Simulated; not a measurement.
## YbPd2: convergence with k mesh

Input of the first run (k mesh 2 × 2 × 3); the others differ in this setting and in those tied to it:

The input input.yaml:

```yaml
crystal:
  lattice:
    - [-1.926636, 1.926636, 4.342278]
    - [1.926636, -1.926636, 4.342278]
    - [1.926636, 1.926636, -4.342278]
  atoms:
    - { symbol: Yb, position: [0.001707, 0.02153, 0.025279], spin: 1.0 }
    - { symbol: Pd, position: [0.233438, 0.729451, 0.470415] }
    - { symbol: Pd, position: [0.762612, 0.257651, 0.521127] }
hamiltonian:
  xc: pbe
  pseudopotentials: { kind: paw }
magnetization:
  spin_polarized: true
kpoints:
  mp_grid: { grid: [2, 2, 3] }
scf:
  occupations: { method: gaussian, width: 0.05 }
output:
  forces: true
  stress: true
  eigenvalues: true
```

Potentials or basis: built-in PAW.

Launch:

```console
$ dft run input.yaml --threads 2 --pin off --max-ram 5632MiB --backend cpu --events-out ev --progress --plain --runs-dir out
```

The cell isn't the ideal one: atoms moved at random, drawn with an rms of 0.05 Å.

The cell comes from a database or a generator and needn't be the stable form of this composition.

Hardware: 2 threads of Arm Neoverse V2, on a shared host.

```tsv
k mesh	energy less the tightest run, at zero smearing (meV/atom)	pressure (GPa)	largest force (eV/Å)	absolute moment (μB)	SCF cycles	CPU time (s)	peak memory (GiB)
2 × 2 × 3	-147.89	1.63	1.209	0.51	17	7	0.36
3 × 3 × 4	3.47	2.76	1.072	0.36	20	20	0.41
4 × 4 × 5	-0.37	2.64	1.022	0.21	21	42	0.49
4 × 4 × 6	7.93	2.61	1.020	0.29	23	59	0.52
6 × 6 × 7	-1.76	2.55	1.022	0.26	27	200	0.76
7 × 7 × 9	-0.49	2.55	1.016	0.27	23	240	1
9 × 9 × 11	-0.15	2.58	1.026	0.26	25	560	1.7
10 × 10 × 13	0.00	2.57	1.015	0.27	31	1100	2.3
12 × 12 × 16	timed out after 220 s	-	-	-	-	-	-
```

Against the tightest run, the energy stays within 1 meV/atom from 7 × 7 × 9 on; the pressure stays within 0.1 GPa from 4 × 4 × 5 on; the absolute moment stays within 0.02 μB from 6 × 6 × 7 on. Not settled before the last step: the largest force (to 0.005 eV/Å). Meshes of other sizes hit other points, so gaps and Fermi surfaces needn't settle smoothly. The tightest run that finished is the yardstick and may itself not be fully converged.

Caveat, for the tightest run too: spin-orbit coupling is left out, which moves the levels of the heavy elements; without U or exact exchange the f levels are misplaced, which can close gaps and shift moments and volumes. The state reached can hang on the start; a lower one may exist.
